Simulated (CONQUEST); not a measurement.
## GaN under changes of volume

One of the cells (11.673 Å³/atom); the others are scaled copies at fixed shape and fractional positions:

```
CELL_PARAMETERS angstrom
3.20804 0.00000 0.00000
0.00000 3.20804 0.00000
0.00000 0.00000 4.53685
ATOMIC_POSITIONS crystal
Ga 0.00000 0.00000 0.00000
Ga 0.50000 0.50000 0.50000
N 0.00000 0.50000 0.75000
N 0.50000 0.00000 0.25000
```

The cell is a database's computed one.

```yaml
Program: CONQUEST 1.3
Functional: PBEsol
Potentials_or_basis: PseudoDojo NC PBEsol, DZP, grid of 36 × 36 × 48 points
k_mesh: 8 × 8 × 6
Occupations: fermi-dirac, width 0.05 eV
Spin: no spin polarisation
```

```tsv
volume (Å³/atom)	energy over the lowest point (meV/atom)	pressure (GPa)	gap on the mesh (eV)
10.757	?	?	?
10.986	19.93	11.6	2.08
11.444	1.00	2.5	1.79
11.673	0.00	-1.1	1.66
11.902	3.78	-4.1	1.52
12.131	11.99	-7.7	1.39
```

Question: What does the run at 10.757 Å³/atom give?

Answer: Energy over the lowest point 40.12 meV/atom; pressure 16.5 GPa; gap on the mesh 2.23 eV.

Worked out: A Birch-Murnaghan fit of order 3 (a polynomial in V^(-2/3)) to the other rows has its minimum at 11.60 Å³/atom with B0 = V·E''(V) = 178 GPa and B' = 4.4. It gives 39.12 meV/atom at 10.757 Å³/atom, against the run's 40.12, and -dE/dV = 16.0 GPa, against 16.5. A straight line through the other rows of the gap, of slope -6.95 eV per unit of ln V, extrapolates to 2.22 eV, against the run's 2.23.

Energies are extrapolated to zero smearing.

Caveats: the basis of atomic orbitals isn't converged, which shifts pressures, moduli and gaps; the run breaks the cell's symmetry a little (some runs).

A mesh can miss the band edges. Spin-orbit coupling on Ga is left out.

Time and hardware: 6 timed runs behind this (PBEsol equation of state) needed 1.8 to 2.2 min of wall time each (median 2 min), on one thread of Intel Xeon 6975P-C (Granite Rapids). Launch command: `OMP_NUM_THREADS=1 Conquest`. The hosts were shared with other jobs.
